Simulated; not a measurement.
# LaTiNO2: gradients and densities at the nuclei

Aim: the electric field gradients, contact densities and, where there is spin, contact fields at the nuclei of LaTiNO2, and how far they depend on positions and on the level of theory. The cell is a computed entry of the Materials Project. Planned: a single point, then r2SCAN.

Program: an electronic-structure code. Level of theory: DFT, PBE, plane-wave PAW, default files, scalar-relativistic, as far as a step names no other. These are calculated values, not measurements.

### Step 1. The starting structure

It takes space group P2_1 (No. 4, monoclinic). Conventional cell: a = 5.575 Å, b = 5.564 Å, c = 8.069 Å, α = 90.00°, β = 90.09°, γ = 90.00°. Around La (site symmetry 1) lie 5 O at 2.42 to 2.84 Å and 3 N at 2.53 to 2.83 Å. Around La (site symmetry 1) lie 8 O at 2.42 to 3.21 Å and 4 N at 2.54 to 3.06 Å. Ti (site symmetry 1) has 3 N at 1.91 to 2.03 Å and 3 O at 2.05 to 2.15 Å as nearest neighbours. Ti (site symmetry 1) is surrounded by 1 N at 1.87 Å and 5 O at 2.00 to 2.13 Å. N (site symmetry 1) has 2 Ti at 1.91 to 1.98 Å and 2 La at 2.53 to 2.54 Å as nearest neighbours. N (site symmetry 1) is surrounded by 2 Ti at 1.87 to 2.03 Å. O (site symmetry 1) is surrounded by 2 Ti at 2.03 to 2.04 Å and 2 La at 2.58 to 2.59 Å. O (site symmetry 1) has 2 Ti at 2.05 to 2.15 Å and 2 La at 2.42 Å as nearest neighbours. Only part of the 10 independent sites is listed.

Structure file:

```
CELL_PARAMETERS angstrom
5.57518 0.00000 0.00000
0.00000 5.56377 0.00000
-0.01253 0.00000 8.06911
ATOMIC_POSITIONS crystal
La 0.25148 0.50648 0.24203
La 0.24462 0.50443 0.75767
La 0.74852 0.00648 0.75797
La 0.75538 0.00443 0.24233
Ti 0.73542 0.50735 0.00254
Ti 0.75261 0.50367 0.48502
Ti 0.26458 0.00735 0.99746
Ti 0.24739 0.00367 0.51497
N 0.44886 0.29629 0.99995
N 0.75843 0.50075 0.25328
N 0.55114 0.79629 0.00005
N 0.24157 0.00075 0.74672
O 0.55469 0.19650 0.49905
O 0.93986 0.17944 0.99983
O 0.05872 0.30920 0.49845
O 0.76897 0.49594 0.74922
O 0.44531 0.69650 0.50095
O 0.06014 0.67944 0.00017
O 0.94128 0.80920 0.50155
O 0.23103 0.99594 0.25078
```

### Step 2. First run, atoms as given

input.yaml

```yaml
crystal:
  lattice:
    - [5.575184, 0.0, 0.0]
    - [0.0, 5.563767, 0.0]
    - [-0.012535, 0.0, 8.069109]
  atoms:
    - { symbol: La, position: [0.251483, 0.50648, 0.242026] }
    - { symbol: La, position: [0.244618, 0.504432, 0.757673] }
    - { symbol: La, position: [0.748517, 0.00648, 0.757974] }
    - { symbol: La, position: [0.755382, 0.004432, 0.242327] }
    - { symbol: Ti, position: [0.735423, 0.507346, 0.002543] }
    - { symbol: Ti, position: [0.752613, 0.50367, 0.485025] }
    - { symbol: Ti, position: [0.264577, 0.007346, 0.997457] }
    - { symbol: Ti, position: [0.247387, 0.00367, 0.514975] }
    - { symbol: "N", position: [0.44886, 0.296294, 0.999951] }
    - { symbol: "N", position: [0.758434, 0.500748, 0.253285] }
    - { symbol: "N", position: [0.55114, 0.796294, 4.9e-05] }
    - { symbol: "N", position: [0.241566, 0.000748, 0.746715] }
    - { symbol: O, position: [0.554688, 0.1965, 0.49905] }
    - { symbol: O, position: [0.93986, 0.17944, 0.999828] }
    - { symbol: O, position: [0.05872, 0.309204, 0.498455] }
    - { symbol: O, position: [0.768968, 0.495944, 0.749224] }
    - { symbol: O, position: [0.445312, 0.6965, 0.50095] }
    - { symbol: O, position: [0.06014, 0.67944, 0.000172] }
    - { symbol: O, position: [0.94128, 0.809204, 0.501545] }
    - { symbol: O, position: [0.231032, 0.995944, 0.250776] }
kpoints:
  mp_grid: { grid: [4, 4, 3] }
scf:
  occupations: { method: fermi_dirac, width: 0.02 }
hamiltonian:
  xc: pbe
  pseudopotentials: { kind: paw }
output:
  forces: true
  stress: true
  populations: true
  efg:
    quadrupole_moments_barn: { La: 0.206, Ti: 0.247, "N": 0.02044, O: -0.02558 }
    contact_densities: true
```

Launch:

```
> dft run input.yaml --threads 1 --pin off --max-ram 2560MiB --backend cpu --events-out ev --progress --plain --runs-dir out
```

The program printed:

```text
Warning: RAYON_NUM_THREADS=1 ignored (pool sized by the plan → 1); use --threads N
La: projections on atomic orbitals take those of the free atom [Kr 4d10] 4f0 5s2 5p6 5d1 6s2, of charge +0.00 (hamiltonian.pseudopotentials.projection_atoms); the dataset's partial waves leave at most 1.9e-5 of an orbital's norm unspanned inside its sphere
La: output.efg is read without spin–orbit coupling, which moves field gradients at and beside such atoms by some per cent and up to a factor of two; PAW files take it under magnetization.noncollinear and magnetization.spin_orbit
Engine: dft, x86_64-unknown-linux-gnu
Pseudopotentials: kind: paw
Pseudopotential: La, paw, valence charge 11, recommended cutoff 420 eV (normal), La.paw
Pseudopotential: Ti, paw, valence charge 12, recommended cutoff 420 eV (normal), Ti.paw
Pseudopotential: N, paw, valence charge 5, recommended cutoff 420 eV (normal), N.paw
Pseudopotential: O, paw, valence charge 6, recommended cutoff 420 eV (normal), O.paw
Functional definition: PBE
  parameter kappa = 0.804
  parameter beta = 0.06672455060314922
  exchange = pbe_x(kappa = kappa, mu = beta*pi^2/3)
  correlation = pbe_c(beta = beta)
Crystal: 20 atoms, lattice volume = 250.296 Å³
Basis set: ecut = 420 eV, 4895 PW (Γ), exchange–correlation on 80×80×108 points (8 copies of the dense FFT grid, shifted against one another)
Bands: 100, of which v1, the nominal top of the filled ones, is band 80 counted from 1 (79 counted from 0)
Symmetry: 2 space group operations
Space group: P21 (ITA 4), of the structure as read, at distance tolerance 6.3e-5 Å
k-points: 21 of 48 (time reversal used)
Non-local potential: La, projectors of the file, l = 0: 3, l = 1: 2, l = 2: 2, l = 3: 3
Non-local potential: Ti, projectors of the file, l = 0: 3, l = 1: 2, l = 2: 3, l = 3: 1
Non-local potential: N, projectors of the file, l = 0: 2, l = 1: 2, l = 2: 1
Non-local potential: O, projectors of the file, l = 0: 2, l = 1: 2, l = 2: 1
PAW form: soft (Blöchl's): semilocal exchange-correlation on the pseudo side does not see the compensation charge
PAW one-centre angular grid: La, 590 points (default); XC on 64 Gauss nodes
PAW one-centre angular grid: Ti, 590 points (default); XC on 64 Gauss nodes
PAW one-centre angular grid: N, 110 points (default); XC on 64 Gauss nodes
PAW one-centre angular grid: O, 110 points (default); XC on 64 Gauss nodes
Initial density: superposition of atomic densities (neutral atoms: chi_scale 0, normalization atom), corrected by the library's trained network
Initial wavefunctions: pseudopotential atomic-orbital guess
Functional: x = pbe(κ = 0.804, μ = 0.2195149727645171), c = pbe(β = 0.06672455060314922)
SCF iter   1: F=—  HF=-41108.396736 eV  |F-HF|=—  |Δ(HF+E_count)|=         —  Δρ=3.80e-3  dr2=2.67e-2  ethr=1.77e-3  ⟨swp⟩=6.0  Hψ=8529  notcnv=0  defer=65
preconditioner: auto → Resta (q_TF=auto, 2.532 Å⁻¹)  ε∞=6.6  [insulator: Δε(μ)=1.296 eV  Ē_g=10.852 eV  σ=0.020 eV  W_gap=1.00  n_scr=66 (ndim 8)  ℏωp=25.7 eV  f_vac=0.000  D(μ)=0.00/eV (n_scr^D=0)  ε∞_Penn≈6.6]
SCF iter   2: F=—  HF=-41108.396565 eV  |F-HF|=—  |Δ(HF+E_count)|=   1.71e-4  Δρ=1.80e-3  dr2=5.03e-3  ethr=1.67e-5  ⟨swp⟩=2.8  Hψ=4220  notcnv=0  defer=289
SCF iter   3: F=—  HF=-41108.397776 eV  |F-HF|=—  |Δ(HF+E_count)|=   1.21e-3  Δρ=5.72e-4  dr2=7.61e-4  ethr=3.14e-6  ⟨swp⟩=2.0  Hψ=2757  notcnv=0  defer=289
SCF iter   4: F=—  HF=-41108.397819 eV  |F-HF|=—  |Δ(HF+E_count)|=   4.30e-5  Δρ=1.32e-4  dr2=4.63e-5  ethr=4.76e-7  ⟨swp⟩=2.0  Hψ=2677  notcnv=0  defer=289
SCF iter   5: F=—  HF=-41108.398059 eV  |F-HF|=—  |Δ(HF+E_count)|=   2.39e-4  Δρ=5.13e-5  dr2=8.92e-6  ethr=2.89e-8  ⟨swp⟩=2.0  Hψ=3331  notcnv=0  defer=289
SCF iter   6: F=—  HF=-41108.398058 eV  |F-HF|=—  |Δ(HF+E_count)|=   2.71e-7  Δρ=1.70e-5  dr2=5.73e-7  ethr=5.58e-9  ⟨swp⟩=2.0  Hψ=2822  notcnv=0  defer=289
SCF iter   7: F=-41108.398058 eV  HF=-41108.398058 eV  |F-HF|=9.19e-9  |Δ(HF+E_count)|=   4.55e-8  Δρ=4.36e-6  dr2=4.26e-8  ethr=6.25e-11  ⟨swp⟩=23.0  Hψ=12526  notcnv=0
SCF 1 converged in 7 iterations: F = -41108.398058 eV  dr2 = 4.26e-8
SCF converged after 7 iterations
Free energy (F): -41108.398058 eV
Harris-Foulkes:  -41108.398058 eV  (|F-HF|=9.19e-9)
Internal energy: -41108.398058 eV  (E = F + TS)
E sigma→0 (E₀):  -41108.398058 eV
Fermi energy:    12.900234 eV
--- Per-component energies (eV) ---
  E_band       = -468.160799
  E_kinetic    = 3785.052219
  E_local      = -7659.049644  (includes V_loc(G=0)·N_el)
  E_nonlocal   = 965.207818
  E_hartree    = 2940.726782
  E_xc         = -1789.916942
  E_vxc        = -2152.885343  (∫ρ·V_xc dr)
  E_paw        = -27622.078037  (= ΣΔE_a)
  E_vpaw       = -1287.965849  (= ΣTr[D̂ρ^β])
  E_aug_tail   = 0.020335  (compensation charges beyond the density's cutoff)
  E_ewald      = -11728.360589
  E_smearing   = -0.000000  (= −TS)
  E_closure    = 0.000000  (closes the sum)
  Σ components = -41108.398058   (vs F -41108.398058, Δ=0.00e0)
--- Forces (eV/Å), atoms counted from 1 ---
  atom   1  La    -0.00477499     0.00827681    -0.01067011
  atom   2  La     0.02590070     0.00986777     0.01640466
  atom   3  La     0.00477499     0.00827681     0.01067011
  atom   4  La    -0.02590070     0.00986777    -0.01640466
  atom   5  Ti    -0.06359009     0.07777374     0.00376376
  atom   6  Ti    -0.00605614     0.03627571    -0.12156002
  atom   7  Ti     0.06359009     0.07777374    -0.00376376
  atom   8  Ti     0.00605614     0.03627571     0.12156002
  atom   9  N      0.04337165    -0.10743363     0.01524428
  atom  10  N     -0.03284745    -0.01072681     0.12109755
  atom  11  N     -0.04337165    -0.10743363    -0.01524428
  atom  12  N      0.03284745    -0.01072681    -0.12109755
  atom  13  O     -0.03117566     0.01253379    -0.01011915
  atom  14  O      0.11636738     0.05791641     0.01603473
  atom  15  O     -0.00986473    -0.03355416    -0.00173565
  atom  16  O     -0.06202699    -0.05093398     0.01494288
  atom  17  O      0.03117566     0.01253379     0.01011915
  atom  18  O     -0.11636738     0.05791641    -0.01603473
  atom  19  O      0.00986473    -0.03355416     0.00173565
  atom  20  O      0.06202699    -0.05093398    -0.01494288
  max |Σ_I F_I| component: 8.70e-6 eV/Å
--- Stress (GPa, compression-positive) ---
       -0.773492       0.000000       0.007921
        0.000000      -0.710599      -0.000000
        0.007921      -0.000000      -0.939042
  P = ⅓ Tr σ = -0.8077 GPa (-8.077 kbar)
--- PAW observables at the nuclei: V_zz in 10²¹ V/m², potentials from the cell's mean, atoms counted from 1 ---
  atom   1  La V_zz =   -14.066697   η = 0.5053   by run symmetry: allowed   C_q = -70.0670 MHz
            electrostatic potential = -9878.024359 V   contact ρ = 2247066.268197 e/Å³
  atom   2  La V_zz =   -13.676626   η = 0.4566   by run symmetry: allowed   C_q = -68.1241 MHz
            electrostatic potential = -9878.036643 V   contact ρ = 2247066.554331 e/Å³
  atom   3  La V_zz =   -14.066697   η = 0.5053   by run symmetry: allowed   C_q = -70.0670 MHz
            electrostatic potential = -9878.024359 V   contact ρ = 2247066.268197 e/Å³
  atom   4  La V_zz =   -13.676626   η = 0.4566   by run symmetry: allowed   C_q = -68.1241 MHz
            electrostatic potential = -9878.036643 V   contact ρ = 2247066.554331 e/Å³
  atom   5  Ti V_zz =    +1.346300   η = 0.3871   by run symmetry: allowed   C_q = +8.0407 MHz
            electrostatic potential = -2532.372294 V   contact ρ = 56791.231905 e/Å³
  atom   6  Ti V_zz =    -4.955691   η = 0.0510   by run symmetry: allowed   C_q = -29.5975 MHz
            electrostatic potential = -2531.622204 V   contact ρ = 56790.749362 e/Å³
  atom   7  Ti V_zz =    +1.346300   η = 0.3871   by run symmetry: allowed   C_q = +8.0407 MHz
            electrostatic potential = -2532.372294 V   contact ρ = 56791.231905 e/Å³
  atom   8  Ti V_zz =    -4.955691   η = 0.0510   by run symmetry: allowed   C_q = -29.5975 MHz
            electrostatic potential = -2531.622204 V   contact ρ = 56790.749362 e/Å³
  atom   9  N  V_zz =    -2.492710   η = 0.3716   by run symmetry: allowed   C_q = -1.2320 MHz
            electrostatic potential = -521.723200 V   contact ρ = 1416.218297 e/Å³
  atom  10  N  V_zz =    -2.999445   η = 0.0211   by run symmetry: allowed   C_q = -1.4824 MHz
            electrostatic potential = -521.452435 V   contact ρ = 1416.265558 e/Å³
  atom  11  N  V_zz =    -2.492710   η = 0.3716   by run symmetry: allowed   C_q = -1.2320 MHz
            electrostatic potential = -521.723200 V   contact ρ = 1416.218297 e/Å³
  atom  12  N  V_zz =    -2.999445   η = 0.0211   by run symmetry: allowed   C_q = -1.4824 MHz
            electrostatic potential = -521.452435 V   contact ρ = 1416.265558 e/Å³
  atom  13  O  V_zz =    +1.673377   η = 0.1354   by run symmetry: allowed   C_q = -1.0350 MHz
            electrostatic potential = -628.721143 V   contact ρ = 2157.312487 e/Å³
  atom  14  O  V_zz =    +1.169165   η = 0.9007   by run symmetry: allowed   C_q = -0.7232 MHz
            electrostatic potential = -629.164928 V   contact ρ = 2157.465979 e/Å³
  atom  15  O  V_zz =    +1.681263   η = 0.7549   by run symmetry: allowed   C_q = -1.0399 MHz
            electrostatic potential = -628.735906 V   contact ρ = 2157.311625 e/Å³
  atom  16  O  V_zz =    +0.230285   η = 0.7772   by run symmetry: allowed   C_q = -0.1424 MHz
            electrostatic potential = -629.006621 V   contact ρ = 2157.406427 e/Å³
  atom  17  O  V_zz =    +1.673377   η = 0.1354   by run symmetry: allowed   C_q = -1.0350 MHz
            electrostatic potential = -628.721143 V   contact ρ = 2157.312487 e/Å³
  atom  18  O  V_zz =    +1.169165   η = 0.9007   by run symmetry: allowed   C_q = -0.7232 MHz
            electrostatic potential = -629.164928 V   contact ρ = 2157.465979 e/Å³
  atom  19  O  V_zz =    +1.681263   η = 0.7549   by run symmetry: allowed   C_q = -1.0399 MHz
            electrostatic potential = -628.735906 V   contact ρ = 2157.311625 e/Å³
  atom  20  O  V_zz =    +0.230285   η = 0.7772   by run symmetry: allowed   C_q = -0.1424 MHz
            electrostatic potential = -629.006621 V   contact ρ = 2157.406427 e/Å³
--- Band table (eV; the first three rows and the last of 21) ---
  k-point 0: bands = ["-44.7819", "-44.7795", "-44.1268", "-44.1246", "-21.1374", "-21.1356", "-21.0831", "-21.0812", "-20.9779", "-20.9694", "-20.4533", "-20.4469", "-20.4350", "-20.4307", "-20.3929", "-20.3904", "-18.9345", "-18.8651", "-18.8377", "-18.7912", "-6.4223", "-5.6830", "-5.6232", "-5.2491", "-5.1896", "-5.0699", "-4.8912", "-4.7622", "-3.0946", "-3.0395", "-3.0236", "-2.9691", "-2.6022", "-2.5025", "-2.5009", "-2.4120", "-2.3818", "-2.3687", "-1.9320", "-1.6011", "-0.2393", "-0.2285", "0.6560", "0.6961", "6.9466", "7.0532", "7.4747", "7.5975", "8.0392", "8.1659", "8.1949", "8.2707", "8.3162", "8.4210", "8.5001", "8.5200", "8.8499", "8.9024", "9.1347", "9.3699", "9.4762", "9.5637", "9.7218", "9.7313", "9.9058", "10.0417", "10.1506", "10.3573", "10.3577", "10.6079", "10.6164", "10.6288", "10.9813", "10.9872", "11.1069", "11.3895", "11.6597", "11.7979", "11.9560", "12.2753", "13.5366", "13.7337", "13.7729", "14.1190", "14.6187", "14.8577", "15.0030", "15.0386", "15.4794", "15.5308", "15.6161", "15.7431", "15.7754", "15.7894", "15.8608", "15.8697", "15.8944", "15.9237", "15.9484", "15.9775"]
  k-point 1: bands = ["-44.7819", "-44.7795", "-44.1268", "-44.1246", "-21.1374", "-21.1356", "-21.0831", "-21.0812", "-20.9772", "-20.9689", "-20.4543", "-20.4473", "-20.4350", "-20.4309", "-20.3929", "-20.3904", "-18.9191", "-18.8801", "-18.8281", "-18.8013", "-6.2855", "-5.7623", "-5.5537", "-5.2670", "-5.2254", "-5.2042", "-4.8686", "-4.8129", "-3.3067", "-3.1543", "-2.8542", "-2.8439", "-2.5852", "-2.5647", "-2.3546", "-2.3442", "-2.3029", "-2.2344", "-1.9737", "-1.7597", "-0.3052", "-0.2390", "0.6533", "0.6641", "7.1085", "7.1478", "7.4723", "7.7025", "8.0898", "8.1199", "8.1822", "8.2877", "8.2923", "8.3789", "8.4725", "8.5320", "8.9332", "8.9725", "9.3066", "9.4846", "9.5146", "9.5981", "9.7429", "9.7876", "9.8746", "9.9598", "10.0527", "10.2180", "10.2665", "10.2891", "10.5856", "10.6822", "10.9133", "10.9840", "11.1085", "11.2936", "11.3327", "11.6643", "11.8264", "12.2479", "13.5347", "13.9073", "14.1121", "14.2863", "14.5950", "14.6655", "15.0367", "15.0782", "15.3177", "15.4795", "15.5199", "15.7420", "15.7665", "15.8091", "15.8602", "15.8850", "15.8972", "15.8978", "15.9170", "15.9519"]
  k-point 2: bands = ["-44.7815", "-44.7798", "-44.1265", "-44.1249", "-21.1307", "-21.1278", "-21.0921", "-21.0891", "-20.9761", "-20.9701", "-20.4509", "-20.4455", "-20.4309", "-20.4271", "-20.3990", "-20.3989", "-18.9156", "-18.8574", "-18.8455", "-18.8032", "-6.2912", "-5.7477", "-5.6428", "-5.4275", "-5.1934", "-5.1430", "-4.8638", "-4.8519", "-3.0934", "-3.0040", "-2.9360", "-2.9160", "-2.5958", "-2.5914", "-2.5726", "-2.4447", "-2.3269", "-2.3178", "-1.8584", "-1.6477", "0.0525", "0.0618", "0.6370", "0.6728", "7.1597", "7.3595", "7.6432", "7.7338", "7.8470", "8.1723", "8.2382", "8.2771", "8.2993", "8.4182", "8.4710", "8.5269", "8.6841", "8.7497", "8.9314", "9.0200", "9.1971", "9.4343", "9.5206", "9.6587", "9.7272", "9.9843", "10.1061", "10.2376", "10.2595", "10.4759", "10.4987", "10.7329", "10.8066", "10.9035", "11.0313", "11.3313", "11.4409", "11.6017", "11.7925", "11.7946", "13.8942", "13.9161", "14.0317", "14.6445", "14.8136", "14.8218", "15.0022", "15.1725", "15.4556", "15.5390", "15.6216", "15.7127", "15.7524", "15.8134", "15.8138", "15.8871", "15.9030", "15.9458", "15.9611", "15.9652"]
  k-point 20: bands = ["-44.7807", "-44.7807", "-44.1257", "-44.1257", "-21.1428", "-21.1428", "-21.0800", "-21.0800", "-20.9713", "-20.9713", "-20.4524", "-20.4524", "-20.4396", "-20.4396", "-20.3889", "-20.3889", "-18.8607", "-18.8607", "-18.8397", "-18.8397", "-5.9468", "-5.9468", "-5.6675", "-5.6675", "-5.3590", "-5.3590", "-4.9968", "-4.9968", "-3.4234", "-3.4234", "-2.7124", "-2.7124", "-2.3992", "-2.3992", "-2.2409", "-2.2409", "-2.1508", "-2.1508", "-1.7728", "-1.7728", "0.5690", "0.5690", "0.7874", "0.7874", "7.0678", "7.0678", "7.5230", "7.5230", "7.7022", "7.7022", "8.2078", "8.2078", "8.3292", "8.3292", "8.6619", "8.6619", "8.8752", "8.8752", "8.9793", "8.9793", "9.0534", "9.0534", "9.0873", "9.0873", "9.5288", "9.5288", "9.8996", "9.8996", "9.9997", "9.9997", "10.3673", "10.3673", "10.6341", "10.6341", "10.9879", "10.9879", "11.1539", "11.1539", "11.7017", "11.7017", "14.1500", "14.1500", "14.6770", "14.6770", "14.9214", "14.9214", "15.2872", "15.2872", "15.4242", "15.4242", "15.5954", "15.5954", "15.7054", "15.7054", "15.7310", "15.7310", "15.9973", "15.9973", "16.0064", "16.0064"]
--- Löwdin populations: 20 sites ---
  site symbol       q [e]
     0     La     10.1647
     1     La     10.1655
     2     La     10.1647
     3     La     10.1655
     4     Ti     10.8193
     5     Ti     10.7485
     6     Ti     10.8193
     7     Ti     10.7485
     8      N      5.6285
     9      N      5.6553
    10      N      5.6285
    11      N      5.6553
    12      O      6.6472
    13      O      6.6195
    14      O      6.6309
    15      O      6.6939
    16      O      6.6472
    17      O      6.6195
    18      O      6.6309
    19      O      6.6939
  spilling = 0.002833 (of n_electrons = 160.000000)
```

Run time: 57 s. Hardware: 1 thread of Intel Xeon Platinum 8488C (Sapphire Rapids), shared host; peak memory 0.81 GiB.

At the end: gap on the mesh 1.26 eV, largest force 0.131 eV/Å, pressure -0.8 GPa.

The printed gradients, by site:

| site | atoms | first shell | V_zz (10²¹ V/m²) | η | C_Q (MHz) |
| --- | --- | --- | --- | --- | --- |
| La1 | 1, 3 | 5 O at 2.42–2.84 Å, 4 N at 2.53–3.04 Å; also 3 O at 3.18–3.20 Å | -14.07 | 0.51 | -70.1 (¹³⁹La) |
| La2 | 2, 4 | 4 O at 2.42–2.65 Å, 3 N at 2.54–2.80 Å; also 1 O at 2.92 Å, 1 N at 3.06 Å | -13.68 | 0.46 | -68.1 (¹³⁹La) |
| Ti5 | 5, 7 | 3 N at 1.91–2.03 Å, 3 O at 2.05–2.15 Å | 1.35 | 0.39 | 8.04 (⁴⁹Ti) |
| Ti6 | 6, 8 | 1 N at 1.87 Å, 5 O at 2.00–2.13 Å | -4.96 | 0.05 | -29.6 (⁴⁹Ti) |
| N9 | 9, 11 | 2 Ti at 1.91–1.98 Å, angle 159°; also 4 La at 2.53–3.06 Å | -2.49 | 0.37 | -1.23 (¹⁴N) |
| N10 | 10, 12 | 2 Ti at 1.87–2.03 Å, angle 175°; also 4 La at 2.75–2.83 Å | -3.00 | 0.02 | -1.48 (¹⁴N) |
| O13 | 13, 17 | 2 Ti at 2.03–2.04 Å, angle 155°; also 4 La at 2.58–3.21 Å | 1.67 | 0.14 | -1.04 (¹⁷O) |
| O14 | 14, 18 | 2 Ti at 2.05–2.15 Å, 2 La at 2.42 Å; also 2 La at 3.16–3.18 Å | 1.17 | 0.90 | -0.723 (¹⁷O) |
| O15 | 15, 19 | 2 Ti at 2.00–2.02 Å, angle 154°; also 4 La at 2.57–3.20 Å | 1.68 | 0.75 | -1.04 (¹⁷O) |
| O16 | 16, 20 | 2 Ti at 2.05–2.13 Å, angle 172°; also 4 La at 2.65–2.92 Å | 0.23 | 0.78 | -0.142 (¹⁷O) |

C_Q = eQV_zz/h, which is 24.18 MHz for Q = 1 b and V_zz = 10²¹ V/m²; η = (V_xx − V_yy)/V_zz. Nuclear quadrupole moments: year-2017 set (Pyykkö).

Direction of the V_zz axis (Cartesian unit vector):

```
site  atom      x      y      z
 La1     1  -0.03  -0.03   1.00
 La2     2   0.02   0.07   1.00
 Ti5     5  -0.07   0.00   1.00
 Ti6     6   0.00   0.02   1.00
  N9     9   0.61   0.79  -0.02
 N10    10  -0.01  -0.01   1.00
 O13    13   0.73   0.68  -0.03
 O15    15  -0.70   0.71  -0.06
 O16    16  -0.04  -0.55   0.84
```

(Continued in part 2 of 2.)
